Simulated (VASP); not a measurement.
A run of VASP 6.6.1 is set up as follows.

run.py

```python
from ase import Atoms
from ase.calculators.vasp import Vasp
from ase.dft.bandgap import bandgap

atoms = Atoms(
    ['Zn', 'Ni'],
    cell=[[2.7541809127, 0.0, 0.0], [0.0, 2.7541809127, 0.0], [0.0, 0.0, 3.214]],
    scaled_positions=[[0.5, 0.5, 0.5], [0.0, 0.0, 0.0]],
    pbc=True,
)
atoms.set_initial_magnetic_moments([0.0, 1.0])
calc = Vasp(
    directory='calc',
    xc='lda',
    pp='LDA',
    setups='recommended',
    pp_version='54',
    prec='Accurate',
    encut=520,
    ediff=1e-07,
    ismear=0,
    sigma=0.1,
    lreal=False,
    lasph=True,
    nelm=100,
    algo='Fast',
    isif=2,
    lwave=False,
    lcharg=False,
    ispin=2,
    lorbit=11,
    lmaxmix=4,
    kpts=[10, 10, 8],
    gamma=True,
    nbands=22,
)
atoms.calc = calc

print('energy (eV):', atoms.get_potential_energy())
print('free energy (eV):', atoms.get_potential_energy(force_consistent=True))
print('forces (eV/A):')
print(atoms.get_forces())
print('stress (eV/A^3, Voigt):', atoms.get_stress())
print('Fermi level (eV):', calc.get_fermi_level())
print('moment (muB):', atoms.get_magnetic_moment())
print('site moments (muB):', atoms.get_magnetic_moments())
gap, top, bottom = bandgap(calc)
print('band gap (eV):', gap, 'from (spin, k, band)', top, 'to', bottom)
```

Potentials or basis: VASP PAW LDA potentials, release 54 (Zn, Ni).

Run with:

```sh
$ python run.py
```

Task: Predict the pressure.

Result: -14.1 GPa.

Task: Predict the band gap on the k mesh.

Result: None (metal or under the smearing width).

Stress tensor (GPa, compression positive):
```
-14.69   0.00   0.00
  0.00 -14.69   0.00
  0.00   0.00 -13.03
```

Time and hardware: the LDA single point behind this (2 atoms in its input) took 61 s on one MPI rank of Intel Xeon Platinum 8488C (Sapphire Rapids). The host was shared with other jobs.
